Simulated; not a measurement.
A relaxation computed with an electronic-structure code, from input to last step.

```yaml
crystal:
  lattice:
    - [3.1000329416, 0.0, 0.0]
    - [-1.5500164708, 2.68470728, 0.0]
    - [0.0, 0.0, 4.9306863502]
  atoms:
    - { symbol: Nb, position: [0.6666666667, 0.3333333333, 0.7499424502] }
    - { symbol: Nb, position: [0.3333333333, 0.6666666667, 0.2500575498] }
    - { symbol: C, position: [0.0, 0.0, 0.0] }
basis:
  ecutwfc: 420
kpoints:
  mp_grid: { grid: [15, 15, 8] }
hamiltonian:
  xc: pbesol
scf:
  occupations: { method: gaussian, width: 0.1 }
output:
  forces: true
  stress: true
  eigenvalues: true
relax:
  adjacent_minimum: "off"
  f_tol: 0.008
  max_steps: 50
  cell: { stress_tol: 0.08, p_target: 1.0 }
```

```bash
dft run input.yaml --threads 1 --pin off --max-ram 1331MiB --backend cpu --events-out ev --progress --plain --runs-dir out
```

Computed with an electronic-structure code, DFT PBEsol, scalar-relativistic, plane waves, PAW.

Of 5 frames 4 are shown, positions in Å and forces in eV/Å; the SCF threshold varies from step to step. Steps run on the plane waves of an earlier cell, with a Pulay correction in the pressure. The basis is chosen afresh for the last frame, the zero of the energies, and at times for earlier ones too; energy and pressure step there, also at an unchanged geometry. The relaxation lowers the enthalpy F + PV at the target pressure, so the free energy itself can rise. The mark taken_back stands on steps that the optimiser undid.

```xyz
3
Lattice="3.1000 0.0000 0.0000 -1.5500 2.6847 0.0000 0.0000 0.0000 4.9307" Properties=species:S:1:pos:R:3:forces:R:3 pbc="T T T" step=1 free_energy_over_end_meV_per_atom=0.89 pressure_GPa=2.57
Nb    1.5500    0.8949    3.6977    0.0000    0.0000   -0.0961
Nb    0.0000    1.7898    1.2330    0.0000    0.0000    0.0961
C     0.0000    0.0000    0.0000    0.0000    0.0000    0.0000
3
Lattice="3.1123 0.0000 0.0000 -1.5562 2.6954 0.0000 0.0000 0.0000 4.9628" Properties=species:S:1:pos:R:3:forces:R:3 pbc="T T T" step=2 free_energy_over_end_meV_per_atom=0.43 pressure_GPa=-0.76 taken_back
Nb    1.5562    0.8985    3.7279    0.0000    0.0000   -0.1161
Nb    0.0000    1.7969    1.2349    0.0000    0.0000    0.1161
C     0.0000    0.0000    0.0000    0.0000    0.0000    0.0000
3
Lattice="3.1058 0.0000 0.0000 -1.5529 2.6897 0.0000 0.0000 0.0000 4.9393" Properties=species:S:1:pos:R:3:forces:R:3 pbc="T T T" step=3 free_energy_over_end_meV_per_atom=0.08 pressure_GPa=1.07
Nb    1.5529    0.8966    3.7037    0.0000    0.0000   -0.0274
Nb    0.0000    1.7932    1.2356    0.0000    0.0000    0.0274
C     0.0000    0.0000    0.0000    0.0000    0.0000    0.0000
3
Lattice="3.1058 0.0000 0.0000 -1.5529 2.6897 0.0000 0.0000 0.0000 4.9396" Properties=species:S:1:pos:R:3:forces:R:3 pbc="T T T" step=5 free_energy_over_end_meV_per_atom=0.00 pressure_GPa=1.00
Nb    1.5529    0.8966    3.7031    0.0000    0.0000   -0.0032
Nb    0.0000    1.7931    1.2365    0.0000    0.0000    0.0032
C     0.0000    0.0000    0.0000    0.0000    0.0000    0.0000
```

Timing: the run behind this (3 atoms in its input) took 78 s (wall time) on one thread (processor not recorded). The program was a development build.
